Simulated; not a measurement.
# Pb (Fm-3m): further runs

The runs below take Pb through relaxation of cell and atoms, with PBEsol.

Everything below comes from runs of the program. Logs are shortened: lines on timing, memory, paths and dates and some standing lists are left out, and cuts for length are marked.

### 1 The structure

It takes space group Fm-3m (No. 225, cubic). Conventional cell: a = 4.950 Å, b = 4.950 Å, c = 4.950 Å, α = 90.00°, β = 90.00°, γ = 90.00°. Around Pb (site symmetry m-3m) lie 12 Pb at 3.50 Å.

### 2 Relaxation of cell and atoms, PBEsol, target pressure 20 GPa, at which the enthalpy is minimised

Input file input.yaml:

```yaml
crystal:
  lattice:
    - [0.0, 2.47502, 2.47502]
    - [2.47502, 0.0, 2.47502]
    - [2.47502, 2.47502, 0.0]
  atoms:
    - { symbol: Pb, position: [0.0, 0.0, 0.0] }
hamiltonian:
  xc: pbesol
  pseudopotentials: { kind: paw }
kpoints:
  mp_grid: { grid: [9, 9, 9] }
scf:
  occupations: { method: fermi_dirac, width: 0.05 }
output:
  forces: true
  stress: true
  eigenvalues: true
relax:
  f_tol: 0.01
  max_steps: 40
  cell: { stress_tol: 0.05, p_target: 20.0 }
```

Potentials or basis: built-in PAW.

On the command line:

```console
$ dft run input.yaml --threads 2 --pin off --max-ram 5632MiB --backend cpu --events-out ev --progress --plain --runs-dir out
```

The log of the run:

```text
Warning: RAYON_NUM_THREADS=2 ignored (pool sized by the plan → 2); use --threads N
Engine: dft, aarch64-unknown-linux-gnu
Pseudopotentials: kind: paw
Pseudopotential: Pb, paw, valence charge 14, recommended cutoff 420 eV (normal), Pb.paw
Functional definition: PBEsol
  exchange = pbesol_x
  correlation = pbesol_c
Crystal: 1 atoms, lattice volume = 30.323 Å³
Basis set: ecut = 420 eV, 609 PW (Γ), exchange–correlation on 48×48×48 points (8 copies of the dense FFT grid, shifted against one another)
Bands: 11, of which v1, the nominal top of the filled ones, is band 7 counted from 1 (6 counted from 0)
Symmetry: 48 space group operations
Space group: Fm-3m (ITA 225), of the structure as read, at distance tolerance 3.1e-5 Å
k-points: 35 of 729
Non-local potential: Pb, projectors of the file, l = 0: 2, l = 1: 2, l = 2: 2, l = 3: 2
PAW form: soft (Blöchl's): semilocal exchange-correlation on the pseudo side does not see the compensation charge
PAW frozen core: Pb, regenerated for the run's functional, and the local potential with it (the file was generated under x = pbe(κ = 0.804, μ = 0.2195149727645171), c = pbe(β = 0.06672455060314922))
PAW one-centre angular grid: Pb, 590 points (default); XC on 64 Gauss nodes
Initial density: superposition of atomic densities (neutral atoms: chi_scale 0, normalization atom), corrected by the library's trained network
Initial wavefunctions: pseudopotential atomic-orbital guess
Functional: x = pbesol(κ = 0.804, μ = 0.12345679012345678), c = pbesol(β = 0.046)
SCF iter   1: F=—  HF=-11754.963304 eV  |F-HF|=—  |Δ(HF+E_count)|=         —  Δρ=1.94e-3  dr2=8.89e-4  ethr=1.77e-3  ⟨swp⟩=5.9  Hψ=2543  notcnv=0
preconditioner: auto → none  [insulator: Δε(μ)=0.230 eV  Ē_g=19.863 eV  σ=0.050 eV  W_gap=0.52  n_scr=8 (ndim 8)  ℏωp=25.2 eV  f_vac=0.000  D(μ)=0.39/eV (n_scr^D=0)  ε∞_Penn≈2.6]
SCF iter   2: F=—  HF=-11754.962510 eV  |F-HF|=—  |Δ(HF+E_count)|=   7.94e-4  Δρ=5.55e-4  dr2=5.97e-5  ethr=6.35e-6  ⟨swp⟩=2.8  Hψ=946  notcnv=0  defer=4
SCF iter   3: F=—  HF=-11754.962506 eV  |F-HF|=—  |Δ(HF+E_count)|=   4.55e-6  Δρ=7.77e-5  dr2=1.76e-6  ethr=4.27e-7  ⟨swp⟩=2.0  Hψ=610  notcnv=0  defer=4
SCF iter   4: F=—  HF=-11754.962507 eV  |F-HF|=—  |Δ(HF+E_count)|=   1.00e-6  Δρ=9.06e-5  dr2=2.18e-6  ethr=1.26e-8  ⟨swp⟩=2.0  Hψ=617  notcnv=0  defer=4
iter 5 did not close the SCF: its close was put off for the readings that it lacked (scf_convergence_deferred on its scf_iter line)
SCF iter   5: F=-11754.962505 eV  HF=-11754.962505 eV  |F-HF|=6.21e-8  |Δ(HF+E_count)|=   1.11e-6  Δρ=1.32e-5  dr2=5.15e-8  ethr=1.26e-8  ⟨swp⟩=2.0  Hψ=588  notcnv=0  defer=4
SCF iter   6: F=-11754.962505 eV  HF=-11754.962505 eV  |F-HF|=1.57e-9  |Δ(HF+E_count)|=   2.99e-8  Δρ=2.30e-6  dr2=1.21e-9  ethr=3.68e-10  ⟨swp⟩=3.7  Hψ=1806  notcnv=0
SCF 1 converged in 6 iterations: F = -11754.962505 eV  dr2 = 1.21e-9
relax step   1: F+E_penalty+E_count = -11754.96250547 eV  Δ(F+E_penalty+E_count) = +0.000e0 eV  max|allowed force component| = 0.000e0 eV/Å  Δτ_max = 0.0000 Å  P = -0.614 GPa  Ω = 30.323 Å³  (6 SCF iters, dr2 threshold 1.00e-7 eV, accepted)
Crystal: 1 atoms, lattice volume = 26.101 Å³
[... 42 lines left out ...]
SCF iter   1: F=—  HF=-11754.651737 eV  |F-HF|=—  |Δ(HF+E_count)|=         —  Δρ=2.69e-4  dr2=3.09e-6  ethr=1.85e-7  ⟨swp⟩=3.3  Hψ=3822  notcnv=0
preconditioner: auto → none  [metal: Δε(μ)=0.067 eV  Ē_g=21.223 eV  σ=0.050 eV  W_gap=0.30  n_scr=8 (ndim 8)  ℏωp=28.5 eV  f_vac=0.000  D(μ)=0.48/eV (n_scr^D=0)]
SCF iter   2: F=—  HF=-11754.651737 eV  |F-HF|=—  |Δ(HF+E_count)|=   2.32e-7  Δρ=1.26e-4  dr2=5.79e-7  ethr=2.21e-8  ⟨swp⟩=2.1  Hψ=618  notcnv=0
SCF iter   3: F=—  HF=-11754.651739 eV  |F-HF|=—  |Δ(HF+E_count)|=   2.35e-6  Δρ=2.05e-5  dr2=1.83e-8  ethr=4.14e-9  ⟨swp⟩=1.9  Hψ=462  notcnv=0
SCF iter   4: F=—  HF=-11754.651739 eV  |F-HF|=—  |Δ(HF+E_count)|=   1.11e-8  Δρ=2.06e-6  dr2=2.50e-10  ethr=1.31e-10  ⟨swp⟩=2.0  Hψ=593  notcnv=0
SCF iter   5: F=-11754.651739 eV  HF=-11754.651739 eV  |F-HF|=0.00e0  |Δ(HF+E_count)|=  2.40e-10  Δρ=4.91e-8  dr2=1.23e-13  ethr=1.00e-12  ⟨swp⟩=5.6  Hψ=2028  notcnv=0
SCF 6 converged in 5 iterations: F = -11754.651739 eV  dr2 = 1.23e-13
relax step   6: F+E_penalty+E_count = -11754.65173916 eV  Δ(F+E_penalty+E_count) = +5.182e-4 eV  max|allowed force component| = 0.000e0 eV/Å  Δτ_max = 0.0000 Å  P = +19.965 GPa  Ω = 23.698 Å³  stress off target by 3.46e-2 GPa  SCF on the basis re-selected at this cell (its energy is not comparable with the rows above)  (5 SCF iters)
basis re-selected at this cell: Δ(F+E_penalty+E_count) = +5.182e-4 eV, ΔP = -0.027 GPa vs the last step (what re-selecting the basis moved, of the pressure what is left beyond the Pulay correction that the steps carried, after the strain that the cell walked since its last selection, with what the two solves' SCF thresholds leave and, on support functions, any second-order correction that the steps lacked; it is no measure of the basis error at this ecutwfc). This SCF's stress stands 3.46e-2 GPa from its target on what of the cell is left free (relax.cell.stress_tol is 5.00e-2 GPa) and its largest allowed force component is 0.00e0 eV/Å (relax.f_tol is 1.00e-2 eV/Å): within both
SCF converged after 5 iterations
Free energy (F): -11754.651739 eV
Harris-Foulkes:  -11754.651739 eV  (|F-HF|=0.00e0)
Internal energy: -11754.647846 eV  (E = F + TS)
E sigma→0 (E₀):  -11754.649792 eV
Entropy (-TS):   -0.003893 eV (-3.893 meV/atom)
Fermi energy:    14.816423 eV
--- Per-component energies (eV) ---
  E_band       = 14.987964
  E_kinetic    = 293.980782
  E_local      = -849.411505  (includes V_loc(G=0)·N_el)
  E_nonlocal   = 351.873881
  E_hartree    = 345.170362
  E_xc         = -221.274559
  E_vxc        = -135.733004  (∫ρ·V_xc dr)
  E_paw        = -10256.056411  (= ΣΔE_a)
  E_vpaw       = -336.062963  (= ΣTr[D̂ρ^β])
  E_aug_tail   = 0.000045  (compensation charges beyond the density's cutoff)
  E_ewald      = -1418.992559
  E_core_change = 0.062117  (= ΣΔE_core)
  E_smearing   = -0.003893  (= −TS)
  E_closure    = -0.000000  (closes the sum)
  Σ components = -11754.651739   (vs F -11754.651739, Δ=0.00e0)
--- Forces (eV/Å), atoms counted from 1 ---
  atom   1  Pb    -0.00000000     0.00000000    -0.00000000
  max |Σ_I F_I| component: 1.15e-31 eV/Å
--- Stress (GPa, compression-positive) ---
       19.965417       0.000000       0.000000
        0.000000      19.965417       0.000000
        0.000000       0.000000      19.965417
  P = ⅓ Tr σ = 19.9654 GPa (199.654 kbar)
--- Band table (eV; the first three rows and the last of 35) ---
  k-point 0: bands = ["-2.3978", "-2.3978", "-2.3978", "-2.1050", "-2.1050", "1.2007", "24.3604", "24.3604", "24.3604", "24.6668", "29.3481"]
  k-point 1: bands = ["-2.4053", "-2.3651", "-2.3651", "-2.1071", "-2.1071", "1.5059", "21.4117", "24.0396", "24.0396", "24.6720", "29.1556"]
  k-point 2: bands = ["-2.4390", "-2.3260", "-2.3260", "-2.0658", "-2.0658", "2.4418", "17.1543", "23.2996", "23.2996", "24.6556", "28.0258"]
  k-point 34: bands = ["-2.4247", "-2.3882", "-2.2237", "-2.0148", "-1.7949", "8.3555", "12.5914", "13.6632", "15.6368", "27.0004", "27.5973"]
--- Relaxed structure (5 steps of the walk, 5 accepted, 1 SCFs on fresh bases) ---
  F+E_penalty+E_count = -11754.65173916 eV   max|allowed force component| = 0.000e0 eV/Å   (the final SCF, on the basis selected at the relaxed cell)
  cell:  # Å, volume = 23.6980 Å³
    - [6.305522818100726e-34, 2.279785763012712, 2.279785763012712]
    - [2.279785763012712, -3.0699616425588357e-33, 2.279785763012712]
    - [2.279785763012712, 2.279785763012712, -1.2197046803743818e-32]
  atoms:
    - { symbol: Pb, position: [0.0, 0.0, 0.0] }
```

It took 2.5 s on 2 threads of Arm Neoverse V2, shared host; peak memory 0.28 GiB.

What came out:

* Free energy: -11754.6517 eV
* Relaxed volume: 23.70 Å³/atom
* Relaxed cell: a = 3.224 Å, b = 3.224 Å, c = 3.224 Å, α = 60.00°, β = 60.00°, γ = 60.00°
* Space group after relaxing (to 0.05 Å): Fm-3m (No. 225)
* Energy change on relaxing (the enthalpy is what falls): +310.8 meV/atom
* Ionic steps: 6
* Pressure after relaxing: 20.0 GPa
* Band gap on the k mesh: none (metal or under the smearing width)

The path:
| step | energy change (eV) | largest force (eV/Å) | volume (Å³) |
| --- | --- | --- | --- |
| 1 | 0.0000 | 0.0000 | 30.32 |
| 2 | 0.0975 | 0.0000 | 26.10 |
| 3 | 0.4474 | 0.0000 | 22.74 |
| 4 | 0.2911 | 0.0000 | 23.86 |
| 5 | 0.3102 | 0.0000 | 23.70 |
| 6 | 0.3108 | 0.0000 | 23.70 |

Final structure:
```
CELL_PARAMETERS angstrom
0.00000 2.27979 2.27979
2.27979 0.00000 2.27979
2.27979 2.27979 0.00000
ATOMIC_POSITIONS crystal
Pb 0.00000 0.00000 0.00000
```

Levels at points of the mesh, in eV from the Fermi level:
| k point | band 4 | band 5 | band 6 | band 7 | band 8 | band 9 | band 10 | band 11 |
| --- | --- | --- | --- | --- | --- | --- | --- | --- |
| (0.00, 0.00, 0.00) | -16.92 | -16.92 | -13.62 | 9.54 | 9.54 | 9.54 | 9.85 | 14.53 |

Caveat: the volume moved by over 15 %; the plane-wave basis is chosen anew once the cell has moved, so the energies of steps on either side of that aren't comparable; the PAW data sets come from PBE, with cores solved anew for the run's functional, which leaves a small shift of forces and pressure.

### 3 Relaxation of cell and atoms, PBEsol, target pressure 30 GPa, at which the enthalpy is minimised

Changes to input.yaml since step 2:

```diff
@@ -18,2 +18,6 @@
   eigenvalues: true
+  write_density: true
+  write_potential: true
+  elf: true
+  volumetric_format: npy
 relax:
@@ -21,2 +25,2 @@
   max_steps: 40
-  cell: { stress_tol: 0.05, p_target: 20.0 }
+  cell: { stress_tol: 0.05, p_target: 30.0 }
```

Potentials or basis: built-in PAW.

On the command line:

```console
$ dft run input.yaml --threads 2 --pin off --max-ram 5632MiB --backend cpu --events-out ev --progress --plain --runs-dir out
```

Wall time 2.6 s (2 threads of Arm Neoverse V2, shared host); peak memory 0.29 GiB.

Results (log left out):

```yaml
Free_energy: -11754.4228 eV
Relaxed_volume: 22.21 Å³/atom
Relaxed_cell: a = 3.155 Å, b = 3.155 Å, c = 3.155 Å, α = 60.00°, β = 60.00°, γ = 60.00°
Space_group_after_relaxing_to_0.05_Å: Fm-3m (No. 225)
Energy_change_on_relaxing_the_enthalpy_is_what_falls: +539.7 meV/atom
Ionic_steps: 6
Pressure_after_relaxing: 30.0 GPa
Band_gap_on_the_k_mesh: none (metal or under the smearing width)
```

Step by step:
```csv
step,energy change (eV),largest force (eV/Å),volume (Å³)
1,0.0000,0.0000,30.32
2,0.0975,0.0000,26.10
3,0.5249,0.0000,22.29
4,0.5430,0.0000,22.19
5,0.5392,0.0000,22.21
6,0.5397,0.0000,22.21
```

Final structure:
```yaml
crystal:
  lattice:
    - [0.00000, 2.23112, 2.23112]
    - [2.23112, 0.00000, 2.23112]
    - [2.23112, 2.23112, 0.00000]
  atoms:
    - { symbol: Pb, position: [0.00000, 0.00000, 0.00000] }
```

Levels at points of the mesh, in eV from the Fermi level:
```csv
k point,band 3,band 4,band 5,band 6,band 7,band 8,band 9,band 10,band 11
"(0.00, 0.00, 0.00)",-17.48,-17.13,-17.13,-14.36,9.66,9.94,9.94,9.94,15.12
```

Caveat: the volume moved by over 15 %; the plane-wave basis is chosen anew once the cell has moved, so the energies of steps on either side of that aren't comparable; the PAW data sets come from PBE, with cores solved anew for the run's functional, which leaves a small shift of forces and pressure. Spin-orbit coupling is left out, which matters for the levels of Pb.
